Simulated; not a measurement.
# NiH2O2 (P-3m1): which magnetic order lies lowest, part 2 of 4

Which of a few magnetic orders of NiH2O2 (P-3m1) is lowest at one geometry?

DFT PBE, scalar-relativistic, plane waves, PAW. Earlier steps stand in the parts before. The runs add the D3(BJ) dispersion term to the functional named.

## (3) Antiferromagnetic, propagation vector (0, 1/2, 0)

Input file input.yaml:

```yaml
crystal:
  lattice:
    - [-3.1529306567, 0.0, 0.0]
    - [0.0, 0.0, -4.4479939613]
    - [0.0, -5.4610360902, 0.0]
  atoms:
    - { symbol: Ni, position: [0.0, 0.0, 0.0], spin: 2.0 }
    - { symbol: H, position: [0.0, -0.442937749, -0.3333333333] }
    - { symbol: H, position: [-0.5, -0.557062251, -0.1666666667] }
    - { symbol: O, position: [0.0, -0.224092695, -0.3333333333] }
    - { symbol: O, position: [-0.5, -0.775907305, -0.1666666667] }
    - { symbol: Ni, position: [0.5, 0.0, 0.5], spin: -2.0 }
    - { symbol: H, position: [0.5, -0.442937749, 0.1666666667] }
    - { symbol: H, position: [0.0, -0.557062251, 0.3333333333] }
    - { symbol: O, position: [0.5, -0.224092695, 0.1666666667] }
    - { symbol: O, position: [0.0, -0.775907305, 0.3333333333] }
basis:
  ecutwfc: 420
  ecutrho_ratio: 4
kpoints:
  mp_grid: { grid: [8, 6, 4] }
hamiltonian:
  xc: pbe
  dispersion: d3bj
scf:
  occupations: { method: gaussian, width: 0.05 }
  lower_state_search: "off"
output:
  forces: true
  stress: true
  eigenvalues: true
  populations: true
magnetization:
  spin_polarized: true
```

Run with:

```console
$ dft run input.yaml --threads 2 --pin off --max-ram 5120MiB --backend cpu --events-out ev --progress --plain --runs-dir out
```

Output:

```text
Warning: RAYON_NUM_THREADS=2 ignored (pool sized by the plan → 2); use --threads N
Engine: dft, aarch64-unknown-linux-gnu
Pseudopotentials: kind: paw
Pseudopotential: Ni, paw, valence charge 18, recommended cutoff 420 eV (normal), Ni.paw
Pseudopotential: H, paw, valence charge 1, recommended cutoff 420 eV (normal), H.paw
Pseudopotential: O, paw, valence charge 6, recommended cutoff 420 eV (normal), O.paw
Functional definition: PBE
  parameter kappa = 0.804
  parameter beta = 0.06672455060314922
  exchange = pbe_x(kappa = kappa, mu = beta*pi^2/3)
  correlation = pbe_c(beta = beta)
Crystal: 10 atoms, lattice volume = 76.587 Å³
Basis set: ecut = 420 eV, 1503 PW (Γ), exchange–correlation on 48×60×80 points (8 copies of the dense FFT grid, shifted against one another)
Bands: 44, of which v1, the nominal top of the filled ones, is band 32 counted from 1 (31 counted from 0)
Symmetry: 4 space group operations
Space group: P2/m (ITA 10), of the structure as read, at distance tolerance 4.2e-5 Å
Magnetic group: BNS 10.49 (UNI 56), of the structure as read, at distance tolerance 4.2e-5 Å
k-points: 70 of 192
Non-local potential: Ni, projectors of the file, l = 0: 3, l = 1: 2, l = 2: 3, l = 3: 1
Non-local potential: H, projectors of the file, l = 0: 2, l = 1: 1
Non-local potential: O, projectors of the file, l = 0: 2, l = 1: 2, l = 2: 1
PAW form: soft (Blöchl's): semilocal exchange-correlation on the pseudo side does not see the compensation charge
PAW one-centre angular grid: Ni, 590 points (default); XC on 64 Gauss nodes
PAW one-centre angular grid: H, 110 points (default); XC on 64 Gauss nodes
PAW one-centre angular grid: O, 110 points (default); XC on 64 Gauss nodes
Initial density: superposition of atomic densities (chi_scale 0.1, normalization cell, long waves kept (reshape's long-wave potential 0.12 eV rms))
Starting moments: Σ|m| = 4 μB on 2 of 10 sites
Starting magnetic order: antiferromagnet; a translation exchanges its spin sublattices: spin-degenerate at every k-point
Initial wavefunctions: pseudopotential atomic-orbital guess
Functional: x = pbe(κ = 0.804, μ = 0.2195149727645171), c = pbe(β = 0.06672455060314922)
SCF iter   1: F=—  HF=-14030.547131 eV  |F-HF|=—  |Δ(HF+E_count)|=         —  Δρ=2.59e-1 (↑2.59e-1 ↓2.59e-1)  dr2=1.19e2  dr2_m=1.36e1  M=0.000 μB ∫|m|=0.456 μB  β_m=0.30  ethr=3.10e-3  ⟨swp⟩=5.3  Hψ=11016  notcnv=0  defer=22
preconditioner: auto → Kerker (q_TF=auto, 2.648 Å⁻¹)  [metal: Δε(μ)=0.007 eV  Ē_g=16.166 eV  σ=0.050 eV  W_gap=0.07  n_scr=20 (ndim 8)  ℏωp=29.4 eV  f_vac=0.002  D(μ)=5.07/eV (n_scr^D=56)]
spin=Collinear: Kerker preconditioning applied to the charge; magnetization (m = ρ↑ − ρ↓) channel mixes plain (no charge-response kernel on spin).
SCF iter   2: F=—  HF=-14013.987208 eV  |F-HF|=—  |Δ(HF+E_count)|=    1.66e1  Δρ=6.50e-2 (↑6.50e-2 ↓6.50e-2)  dr2=6.52e0  dr2_m=9.88e-1  M=0.000 μB ∫|m|=3.482 μB  β_m=0.30  ethr=3.10e-3  ⟨swp⟩=4.0  Hψ=7876  notcnv=0  defer=330
preconditioner: auto → Resta (q_TF=auto, 2.648 Å⁻¹)  ε∞=5.0  [insulator: Δε(μ)=0.406 eV  Ē_g=14.765 eV  σ=0.050 eV  W_gap=1.00  n_scr=20 (ndim 8)  ℏωp=29.4 eV  f_vac=0.000  D(μ)=0.00/eV (n_scr^D=0)  ε∞_Penn≈5.0]
spin=Collinear: Resta preconditioning applied to the charge; magnetization (m = ρ↑ − ρ↓) channel mixes plain (no charge-response kernel on spin).
SCF iter   3: F=—  HF=-14012.622947 eV  |F-HF|=—  |Δ(HF+E_count)|=    1.36e0  Δρ=4.65e-2 (↑4.65e-2 ↓4.65e-2)  dr2=3.65e0  dr2_m=7.86e-1  M=0.000 μB ∫|m|=3.416 μB  β_m=0.30  ethr=3.10e-3  ⟨swp⟩=2.8  Hψ=5511  notcnv=0  defer=383
Mixer restart at iter 3: flushing history
spin-set hold released at iteration 3 (the charge has settled, or the pull on large starting moments outlasts its swing): the magnetisation degrees of freedom join the quasi-Newton model from the next iteration; the mixer history was flushed
SCF iter   4: F=—  HF=-14012.240994 eV  |F-HF|=—  |Δ(HF+E_count)|=   3.82e-1  Δρ=3.18e-2 (↑3.18e-2 ↓3.18e-2)  dr2=1.75e0  dr2_m=2.98e-1  M=0.000 μB ∫|m|=3.516 μB  β_m=0.59  ethr=3.10e-3  ⟨swp⟩=2.1  Hψ=3462  notcnv=0  defer=383
SCF iter   5: F=—  HF=-14012.262713 eV  |F-HF|=—  |Δ(HF+E_count)|=   2.17e-2  Δρ=7.01e-3 (↑7.01e-3 ↓7.01e-3)  dr2=1.07e-1  dr2_m=6.34e-3  M=0.000 μB ∫|m|=3.658 μB  β_m=0.70  ethr=2.74e-3  ⟨swp⟩=2.4  Hψ=4998  notcnv=0  defer=404
SCF iter   6: F=—  HF=-14012.350933 eV  |F-HF|=—  |Δ(HF+E_count)|=   8.82e-2  Δρ=1.39e-2 (↑1.39e-2 ↓1.39e-2)  dr2=3.05e-1  dr2_m=1.99e-2  M=0.000 μB ∫|m|=3.744 μB  β_m=0.70  ethr=1.67e-4  ⟨swp⟩=3.0  Hψ=5950  notcnv=0  defer=401
SCF iter   7: F=—  HF=-14012.300859 eV  |F-HF|=—  |Δ(HF+E_count)|=   5.01e-2  Δρ=1.13e-3 (↑1.13e-3 ↓1.13e-3)  dr2=2.82e-3  dr2_m=3.22e-5  M=0.000 μB ∫|m|=3.706 μB  β_m=0.71  ethr=1.67e-4  ⟨swp⟩=2.5  Hψ=5931  notcnv=0  defer=397
SCF iter   8: F=—  HF=-14012.303050 eV  |F-HF|=—  |Δ(HF+E_count)|=   2.19e-3  Δρ=7.44e-4 (↑7.44e-4 ↓7.44e-4)  dr2=1.42e-3  dr2_m=7.09e-6  M=0.000 μB ∫|m|=3.706 μB  β_m=0.85  ethr=4.40e-6  ⟨swp⟩=2.0  Hψ=4497  notcnv=0  defer=397
SCF iter   9: F=—  HF=-14012.303940 eV  |F-HF|=—  |Δ(HF+E_count)|=   8.90e-4  Δρ=3.15e-4 (↑3.15e-4 ↓3.15e-4)  dr2=1.73e-4  dr2_m=1.82e-5  M=0.000 μB ∫|m|=3.707 μB  β_m=0.80  ethr=2.23e-6  ⟨swp⟩=2.0  Hψ=4392  notcnv=0  defer=397
SCF iter  10: F=—  HF=-14012.303969 eV  |F-HF|=—  |Δ(HF+E_count)|=   2.91e-5  Δρ=5.83e-5 (↑5.83e-5 ↓5.83e-5)  dr2=6.57e-6  dr2_m=3.24e-7  M=0.000 μB ∫|m|=3.708 μB  β_m=0.90  ethr=2.70e-7  ⟨swp⟩=2.0  Hψ=4078  notcnv=0  defer=397
SCF iter  11: F=—  HF=-14012.303905 eV  |F-HF|=—  |Δ(HF+E_count)|=   6.37e-5  Δρ=1.70e-5 (↑1.70e-5 ↓1.70e-5)  dr2=6.32e-7  dr2_m=7.47e-8  M=0.000 μB ∫|m|=3.708 μB  β_m=0.95  ethr=1.03e-8  ⟨swp⟩=2.0  Hψ=4331  notcnv=0  defer=397
SCF iter  12: F=-14012.303906 eV  HF=-14012.303906 eV  |F-HF|=6.03e-8  |Δ(HF+E_count)|=   1.31e-6  Δρ=4.08e-6 (↑4.08e-6 ↓4.08e-6)  dr2=4.06e-8  dr2_m=1.91e-9  M=0.000 μB ∫|m|=3.708 μB  ethr=1.56e-10  ⟨swp⟩=11.4  Hψ=16303  notcnv=0
WARN: dispersion: an atom stands within reach of a switch of its C6 between two reference coordination numbers of its element: through that C6 alone, e_disp changes by 0.025 eV or more while the distances to its neighbours run over a stretch of 0.05 Å that contains this geometry (sites counted from 0 in the run's list of atoms or, in a supercell that it derives, in that cell's: here a list of 10) — site 0 (Ni): coordination number 4.420 (about 3.79 to 5.05 with every neighbour 0.05 Å farther or nearer), switch near 4.043 between the references 6.292 (weight 0.98) and 1.794 (weight 0.00), e_disp changing by some 0.07 eV; site 5 (Ni): coordination number 4.420 (about 3.79 to 5.05 with every neighbour 0.05 Å farther or nearer), switch near 4.043 between the references 6.292 (weight 0.98) and 1.794 (weight 0.00), e_disp changing by some 0.07 eV; some 0.15 eV in sum. This is how the published method behaves, and the energy and the forces stay consistent. Where you compare this geometry's total energy with another's, compare their components.e_disp too, and, where the geometries are yours to choose, keep both on one side of the switch, which a site's coordination number tells: a relaxation that ends in reach of it can search the other side under relax.adjacent_minimum: search, except where no move that the cell, the constraints and the symmetry allow carries the atom there
SCF 1 converged in 12 iterations: F = -14012.303906 eV  dr2 = 4.06e-8
SCF converged after 12 iterations
Magnetization: 0.0000 μB (32.0000 up, 32.0000 down)
Absolute magnetization: 3.7165 μB (∫|ρ↑−ρ↓|, with the PAW one-centre terms)
Spin contamination: 1.9512 ħ² per cell (⟨S²⟩ above its minimum at these occupations)
Per-site moments (μB) at R_I (Å): [(1.5730683380699226, 0.8560934036566636), (-0.00021784962215899787, 0.40153635994410347), (0.00021784962215899966, 0.40153635994410386), (-0.022893648610512612, 0.40153635994410347), (0.022893648610512657, 0.40153635994410386), (-1.5730683380699226, 0.8560934036566636), (0.0002178496221589982, 0.40153635994410347), (-0.0002178496221589919, 0.40153635994410386), (0.022893648610512626, 0.40153635994410347), (-0.022893648610512646, 0.40153635994410386)]
Free energy (F): -14012.303906 eV
Harris-Foulkes:  -14012.303906 eV  (|F-HF|=6.03e-8)
Internal energy: -14012.303906 eV  (E = F + TS)
E sigma→0 (E₀):  -14012.303906 eV
Fermi energy:    8.352119 eV
--- Per-component energies (eV) ---
  E_band       = -985.539216
  E_kinetic    = 1308.996453
  E_local      = -11337.488447  (includes V_loc(G=0)·N_el)
  E_nonlocal   = 1485.730737
  E_hartree    = 4698.010744
  E_xc         = -493.880015
  E_vxc        = -632.648797  (∫ρ·V_xc dr)
  E_paw        = -3901.601436  (= ΣΔE_a)
  E_vpaw       = -1206.150245  (= ΣTr[D̂ρ^β])
  E_aug_tail   = 0.006078  (compensation charges beyond the density's cutoff)
  E_ewald      = -5770.818632
  E_disp       = -1.259388  (pairwise vdW)
  E_smearing   = -0.000000  (= −TS)
  E_closure    = 0.000000  (closes the sum)
  Σ components = -14012.303906   (vs F -14012.303906, Δ=0.00e0)
--- Forces (eV/Å), atoms counted from 1 ---
  atom   1  Ni     0.00000000     0.00000000     0.00000000
  atom   2  H      0.00000000     0.01212657     0.02886917
  atom   3  H      0.00000000    -0.01212657    -0.02886917
  atom   4  O      0.00000000    -0.04522595    -0.07391026
  atom   5  O      0.00000000     0.04522595     0.07391026
  atom   6  Ni     0.00000000     0.00000000     0.00000000
  atom   7  H      0.00000000     0.01212657     0.02886917
  atom   8  H      0.00000000    -0.01212657    -0.02886917
  atom   9  O      0.00000000    -0.04522595    -0.07391026
  atom  10  O      0.00000000     0.04522595     0.07391026
  max |Σ_I F_I| component: 6.94e-18 eV/Å
--- Stress (GPa, compression-positive) ---
       -0.030762       0.000000       0.000000
        0.000000       0.558994      -0.124146
        0.000000      -0.124158      -0.103199
  P = ⅓ Tr σ = 0.1417 GPa (1.417 kbar)
--- Band table (eV; the first three rows and the last of 140) ---
[... 4 lines left out ...]
--- Löwdin populations: 10 sites ---
  site symbol       q [e]    m [muB]
     0     Ni     16.8731     1.5432
     1      H      0.6426     0.0023
     2      H      0.6426    -0.0023
     3      O      6.8243    -0.0676
     4      O      6.8243     0.0676
     5     Ni     16.8731    -1.5432
     6      H      0.6426    -0.0023
     7      H      0.6426     0.0023
     8      O      6.8243     0.0676
     9      O      6.8243    -0.0676
  spilling = 0.006032 (of n_electrons = 64.000000)
```

It took 14 s on 2 threads of Arm Neoverse V1, shared host; peak memory 0.56 GiB.

This gives: volume 7.659 Å³/atom, pressure 0.14 GPa, gap on the mesh 1.19 eV, moments in the atoms' spheres Ni 1.57, -1.57 μB.

In this order, neighbours among magnetic atoms: 2 of 6 parallel, 2 of 2 parallel (shell by shell, nearest first).

(Part 2 of 4 ends here.)
